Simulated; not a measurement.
Input of a run:

The input input.yaml:

```yaml
crystal:
  lattice:
    - [0.0, 3.189, 3.189]
    - [3.189, 0.0, 3.189]
    - [3.189, 3.189, 0.0]
  atoms:
    - { symbol: Ge, position: [0.0, 0.0, 0.0] }
    - { symbol: Mg, position: [0.75, 0.75, 0.75] }
    - { symbol: Mg, position: [0.25, 0.25, 0.25] }
kpoints:
  mp_grid: { grid: [5, 5, 5] }
  band_path:
    path:
      - [0.0, 0.0, 0.0]
      - [0.5, 0.0, 0.5]
      - [0.5, 0.25, 0.75]
      - [0.375, 0.375, 0.75]
      - [0.0, 0.0, 0.0]
      - [0.5, 0.5, 0.5]
      - [0.625, 0.25, 0.625]
      - [0.5, 0.25, 0.75]
    npoints: 8
scf:
  occupations: { method: fermi_dirac, width: 0.05 }
hamiltonian:
  xc: pbesol
  pseudopotentials: { kind: all_electron, lapw: { basis_error: 0.002 } }
magnetization:
  noncollinear: true
  spin_orbit: true
output:
  forces: true
  stress: true
  eigenvalues: true
```

Potentials or basis: all-electron LAPW, relativistic spinors.

Run with:

```console
$ dft run input.yaml --threads 2 --pin off --max-ram 8192MiB --backend cpu --events-out ev --progress --plain --runs-dir out
```

(1) Estimate the band gap along the path.

(2) Estimate the pressure.

## Answers

(1) none (metal or under the smearing width).

(2) -0.5 GPa.

Time and hardware: the PBEsol band structure with spin-orbit coupling behind this (3 atoms in its input) needed 31 s on 2 threads of Arm Neoverse V1, with a peak memory of 0.38 GiB. The host was shared, so the time is rough. The program was a development build.
